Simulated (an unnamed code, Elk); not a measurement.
**GaAs at several volumes, all electrons**

```
CELL_PARAMETERS angstrom
0.00000 2.82685 2.82685
2.82685 0.00000 2.82685
2.82685 2.82685 0.00000
ATOMIC_POSITIONS crystal
Ga 0.00000 0.00000 0.00000
As 0.75000 0.75000 0.75000
```

Atom numbers follow the list: Ga1, As2.

The cell is COD entry 9008845, as deposited and not checked against the literature; nothing was relaxed.

Level of theory: Elk 11.2.3 with local patches, DFT, PBE, all-electron APW+lo, Dirac cores, scalar-relativistic bands.

Sampling and basis: a Γ-centred 9×9×9 k mesh, Fermi–Dirac smearing of 0.0544 eV, R·Kmax = 8 on the mean sphere radius, lmax = 10, no spin polarisation; the unnamed code's LAPW agrees with Elk's plain run of this crystal within 0.15 eV in the gap (where the two part, Elk's levels and gaps are left out).

Sphere radii are held at Ga 2.12, As 2.12 bohr in all runs.

```csv
run,gap on the k mesh (eV),sphere charge Ga1 (e),sphere charge As2 (e)
V/V(cell) = 0.94,0.99,29.147,30.809
V/V(cell) = 0.96,0.82,29.129,30.792
V/V(cell) = 0.97,?,29.120,30.784
V/V(cell) = 0.98,0.67,29.112,30.776
V/V(cell) = 0.99,0.59,29.104,30.768
V/V(cell) = 1,?,29.096,30.760
V/V(cell) = 1.01,?,29.088,30.753
V/V(cell) = 1.02,0.36,29.081,30.746
V/V(cell) = 1.03,0.29,29.074,30.739
V/V(cell) = 1.04,0.22,29.067,30.732
V/V(cell) = 1.06,0.08,29.054,30.719
```

Task: Give the missing entry: row "V/V(cell) = 1", column "gap on the k mesh (eV)".

Result: 0.51.

Task: Give the missing entry: row "V/V(cell) = 1.01", column "gap on the k mesh (eV)".

Result: 0.44.

Task: Fill in "gap on the k mesh (eV)" for the row "V/V(cell) = 0.97".

Result: 0.74.

Wall time of the runs with 2 atoms in the input: unnamed code, 60 s. They ran on one thread of various Arm Neoverse processors (where recorded). Some hosts were shared with other jobs. The unnamed code was a development build.
